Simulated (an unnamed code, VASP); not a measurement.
**Two plane-wave programs on NbH2**

Contents of INCAR:

```
SYSTEM = NbH2
ALGO = Fast
EDIFF = 1E-6
ENCUT = 520
GGA = PE
ISIF = 2
ISMEAR = 0
LASPH = .True.
LCHARG = .False.
LREAL = .False.
LWAVE = .False.
NBANDS = 14
NELM = 80
PREC = Accurate
SIGMA = 0.1
```

The input KPOINTS:

```
k-points
0
Gamma
  6 6 6
  0 0 0
```

Contents of POSCAR:

```
NbH2
1.0
    0.0000000000      2.2845583000      2.2845583000
    2.2845583000      0.0000000000      2.2845583000
    2.2845583000      2.2845583000      0.0000000000
Nb H
1 2
Direct
    0.0000000000      0.0000000000      0.0000000000
    0.2500000000      0.2500000000      0.2500000000
    0.7500000000      0.7500000000      0.7500000000
```

Input for the unnamed code:

```yaml
crystal:
  lattice:
    - [0.0, 2.2845583, 2.2845583]
    - [2.2845583, 0.0, 2.2845583]
    - [2.2845583, 2.2845583, 0.0]
  atoms:
    - { symbol: Nb, position: [0.0, 0.0, 0.0] }
    - { symbol: H, position: [0.25, 0.25, 0.25] }
    - { symbol: H, position: [0.75, 0.75, 0.75] }
basis:
  ecutwfc: 420
kpoints:
  mp_grid: { grid: [6, 6, 6] }
hamiltonian:
  xc: pbe
scf:
  occupations: { method: gaussian, width: 0.1 }
  lower_state_search: "off"
output:
  forces: true
  stress: true
  eigenvalues: true
```

Alike in both runs: task single point; functional PBE; k mesh 6 × 6 × 6; occupations gaussian, width 0.1 eV; no spin polarisation.

```csv
,VASP,unnamed code
version,VASP 6.6.1,unnamed code
potentials or method,"VASP PAW PBE potentials, release 64 (Nb_sv, H)","scalar-relativistic, plane waves, PAW"
plane-wave cutoff (eV),520,420
valence electrons in the cell,15,15
```

```csv
,VASP,unnamed code,unnamed code less VASP
gap on the k mesh at the Fermi level (eV),none,none,-
pressure (GPa),-1.8,-1.3,+0.45
```

A gap of «none» marks a metal or a gap that the smearing closes. The functional is the same, so the differences come from potentials, cutoffs and numerics.

Caveats: the k mesh is coarse (spacing up to 0.40 Å⁻¹), so the values aren't converged.

How long it took:

|  | unnamed code | VASP |
| --- | --- | --- |
| wall time | 0.68 s | not given |
| run on | 1 thread | 1 core |
| processor | AMD EPYC 7R13 (Zen 3) | AMD EPYC 7571 |
| launch command | `dft run input.yaml --threads 1 --pin off --max-ram 2048MiB --backend cpu --events-out ev --progress --plain --runs-dir out` | `mpirun -np 1 vasp_std > vasp.out` |

Each time is that of a single run on a shared host, so it is rough. A run may also have computed things that aren't shown. The unnamed code was a development build. These times show the scale of the cost.
